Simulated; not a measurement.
## Al2ZnS4, one structure, two calculations

Cell: an entry of the Crystallography Open Database (COD), ions relaxed with PBE at fixed cell.

```cif
data_Al2ZnS4
_symmetry_space_group_name_H-M 'Fd-3m:1'
_symmetry_Int_Tables_number 227
_cell_length_a 10.0050
_cell_length_b 10.0050
_cell_length_c 10.0050
_cell_angle_alpha 90.000
_cell_angle_beta 90.000
_cell_angle_gamma 90.000
loop_
_atom_site_label
_atom_site_type_symbol
_atom_site_symmetry_multiplicity
_atom_site_Wyckoff_symbol
_atom_site_fract_x
_atom_site_fract_y
_atom_site_fract_z
Al Al 16 c 0.6250 0.6250 0.1250
Zn Zn 8 b 0.0000 0.0000 0.5000
S S 32 e 0.8656 0.8656 0.3656
```

One atom of each set is listed; the run and its k-mesh use a cell of 14 atoms with edges of 7.07, 7.07, 7.07 Å.

First run. The numbers come from a DFT calculation (PBE, plane waves and PAW, scalar-relativistic, 420 eV cutoff, Γ-centred 5×5×5 k-points, Fermi–Dirac smearing 0.02 eV).

| site | V_zz (10²¹ V/m²) | η |
| --- | --- | --- |
| Al | -0.20 | 0.00 |
| S | 3.10 | 0.00 |

Second run. The same atoms and settings, except that the functional is r2SCAN and the cutoff is 500 eV.

Q: What does the second run give?

A: 

```json
{"site": "Al", "V_zz": "-0.18", "η": "0.00", "change of V_zz": "+0.02"}
{"site": "S", "V_zz": "2.86", "η": "0.00", "change of V_zz": "-0.24"}
```

The largest change of V_zz is on S, from 3.10 to 2.86. In per cent, |V_zz| changes by -8 on S (all sites that start above 0.5). Sites without a gradient aren't listed.

For the second run: With these PAW files V_zz is typically within 2 to 3 % of all-electron values, but misses above 10 % occur on Al.

Of two timed runs behind this (inputs of 14 atoms), the shorter needed 36 s of wall time and the longer 40 s, on one thread of Arm Neoverse V1. Launch command: `dft run input.yaml --threads 1 --pin off --max-ram 2560MiB --backend cpu --events-out ev --progress --plain --runs-dir out`. The hosts were shared with other jobs. The program was a development build.
